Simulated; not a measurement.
# Calculated electric field gradients for NaH3SO5

The cell is a structure deposited in the COD, ions relaxed with PBE at fixed cell.

Space group Cc (No. 9); a = 7.7990, b = 7.7900, c = 8.0292 Å, β = 117.36°.

```csv
site,Wyckoff,site symmetry,x,y,z
Na,4a,1,0.5161,0.9725,0.9913
H3,4a,1,0.6779,0.1962,0.2795
H5,4a,1,0.4664,0.2601,0.1983
H7,4a,1,0.1344,0.9602,0.5002
S,4a,1,0.4994,0.6153,0.2444
O11,4a,1,0.8593,0.9762,0.1558
O13,4a,1,0.5893,0.6764,0.1285
O15,4a,1,0.1785,0.0330,0.4218
O17,4a,1,0.4228,0.7560,0.3120
O19,4a,1,0.5456,0.1555,0.2412
```

One atom of each set is listed; the run and its k-mesh use a cell of 20 atoms with edges of 5.51, 5.51, 8.03 Å.

All values are calculated (DFT, PBE, plane waves and PAW, scalar-relativistic, 420 eV cutoff, Γ-centred 4×4×3 k-points, Fermi–Dirac smearing 0.02 eV), not measured.

Conventions: |V_zz| ≥ |V_yy| ≥ |V_xx|, η = (V_xx − V_yy)/V_zz, C_Q = eQV_zz/h.

23Na: I = 3/2, Q = 104.0 mb; ²H: I = 1, Q = 2.858 mb; S-33: I = 3/2, Q = -69.40 mb; 17O: I = 5/2, Q = -25.58 mb. Quadrupole moments are those of Pyykkö's year-2017 table.

**Question.** Which values are expected at the nuclei?

**Answer.** 

```tsv
site	atoms	first shell	V_zz (10²¹ V/m²)	η	C_Q (MHz)
Na	2	6 O at 2.35–2.51 Å	-1.03	0.46	-2.60
H3	2	1 O at 0.98 Å; also 1 O at 1.86 Å	3.53	0.11	0.244
H5	2	1 O at 0.98 Å; also 1 O at 1.84 Å	3.53	0.12	0.244
H7	2	1 O at 1.02 Å; also 1 O at 1.63 Å	2.43	0.15	0.168
S	2	4 O at 1.47–1.60 Å	4.95	0.14	-8.31
O11	2	1 S at 1.47 Å; also 1 H at 1.84 Å, 1 Na at 2.38 Å	13.07	0.15	-8.08
O13	2	1 S at 1.48 Å; also 1 H at 1.63 Å, 1 Na at 2.51 Å	13.33	0.08	-8.25
O15	2	1 H at 1.02 Å, 1 S at 1.60 Å, angle 112°; also 1 Na at 2.43 Å	14.50	0.94	-8.97
O17	2	1 S at 1.47 Å; also 1 H at 1.86 Å, 1 Na at 2.47 Å	13.11	0.03	-8.11
O19	2	2 H at 0.98 Å, angle 104°; also 2 Na at 2.35–2.38 Å	-13.65	0.81	8.44
```

At H3, H5 and H7 V_zz points along its bond to O (within 2°) in each case. At O11, O13 and O17 V_zz points along its bond to S (within 4°) in each case.

The lattice is static: at room temperature water may turn and average the couplings of its hydrogen. Where η is near 1 the sign of V_zz means little.

Run time: a run of the calculation behind this (20 atoms in its input) took 2.1 min of wall time on one thread of Intel Xeon Platinum 8375C (Ice Lake). Launch command: `dft run input.yaml --threads 1 --pin off --max-ram 2560MiB --backend cpu --events-out ev --progress --plain --runs-dir out`. The host was shared, so the time is rough. The program was a development build.
